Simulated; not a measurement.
## Settings and field gradients in ZnH2SO5

Cell: a computed structure from the Materials Project (it need not be an observed phase), taken as it stands.

Space group C2/c (No. 15); a = 6.9024, b = 7.7771, c = 7.6221 Å, β = 115.34°.

```
site  Wyckoff  site symmetry       x       y       z
  Zn       4d             -1  0.2500  0.2500  0.5000
   H       8f              1  0.4123  0.0417  0.7960
   S       4e              2  0.5000  0.5944  0.7500
  O9       8f              1  0.4780  0.7044  0.8991
 O13       8f              1  0.8048  0.9828  0.6584
 O17       4e              2  0.5000  0.1158  0.7500
```

One atom of each set is listed; the run and its k-mesh use a cell of 18 atoms with edges of 5.20, 5.20, 7.62 Å.

Reference run. All values are calculated (DFT, PBE, plane waves and PAW, scalar-relativistic, 420 eV cutoff, Γ-centred 5×5×4 k-points, Fermi–Dirac smearing 0.02 eV), not measured.

It gives V_zz (10²¹ V/m²) O9 14.42 (η 0.18), H 2.92 (η 0.06), Zn 2.49 (η 0.69), among others. Each of these runs changes the input as listed (caps on SCF iterations aside):

A. basis.xc_grid: not typed → 3
B. kpoints.mp_grid.grid: [5, 5, 4] → [1, 1, 1]

**Question.** How does each run end, and how far do the gradients move?

**Answer.** 

```tsv
run	O9 V_zz (η)	H V_zz (η)	Zn V_zz (η)	largest change of a gradient tensor, all atoms	note
A	14.42 (0.18)	2.92 (0.06)	2.49 (0.69)	0.00	converged
B	14.23 (0.25)	2.91 (0.06)	-3.35 (0.73)	3.02	converged; mesh coarser than the reference's; on Zn the largest value lies along another axis
```

Run B moves them most, on S (V_zz from -0.92 to 3.60). Run B holds the Γ point alone as its k-mesh, so its numbers aren't properties of the crystal.

On the reference run: The largest force is 0.3 eV/Å, so the atoms aren't at the calculated equilibrium and relaxing them would move these values. The lattice is static: at room temperature water may turn and average the couplings of its hydrogen.

Run times: 3 timed runs behind this (inputs of 18 atoms) took 4.4 to 39 s of wall time each, on one thread of Arm Neoverse V1. Launch command: `dft run input.yaml --threads 1 --pin off --max-ram 2560MiB --backend cpu --events-out ev --progress --plain --runs-dir out`. The hosts were shared with other jobs. The program was a development build.
